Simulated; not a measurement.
## CoPd: the effect of functional

The system is CoPd.

```xyz
2
Lattice="1.3185 0.7612 4.2063 -1.3185 0.7612 4.2063 0.0000 -1.5224 4.2063" Properties=species:S:1:pos:R:3 pbc="T T T"
Pd    0.0000    0.0000    6.3094
Co    0.0000    0.0000    0.0000
```

The cell comes from a database or a generator and needn't be the stable form of this composition.

The cell isn't the ideal one: volume scaled by 0.94.

Alike in all runs:

| Quantity | Value |
| --- | --- |
| Program | unnamed code |
| Task | single point |
| Potentials or basis | built-in PAW |
| k mesh | 11 × 11 × 11 |
| Occupations | fermi-dirac, width 0.05 eV |
| Spin | collinear spin, ferromagnetic start |
| Starting moments | [0.0, 2.0] μB |

**Question.** One run gave: pressure 1.8 GPa; moment 2.16 μB. Which functional did it use?
A. r2SCAN
B. LDA
C. PBEsol

**Answer.** C.

```csv
functional,cutoff,pressure (GPa),moment (μB)
LDA,420 eV (not typed: the program's choice for these potentials),-5.2,2.14
PBEsol,420 eV (not typed: the program's choice for these potentials),1.8,2.16
r2SCAN,500 eV (not typed: the program's choice for these potentials),6.9,2.21
```

Caveats: the PAW data sets come from PBE, with cores solved anew for the run's functional, which leaves a small shift of forces and pressure; the magnetic or orbital state may not be the lowest (some runs).

Wall-clock times with 2 atoms in the input: LDA single point, 13 s; PBEsol single point, 13 s; r2SCAN single point, 39 s. They ran on one thread of Intel Xeon at 2.3 GHz. Launch command: `dft run input.yaml --threads 1 --pin off --max-ram 3584MiB --backend cpu --events-out ev --progress --plain --runs-dir out`. This isn't a like-for-like benchmark. The hosts were shared with other jobs. The program was a development build.
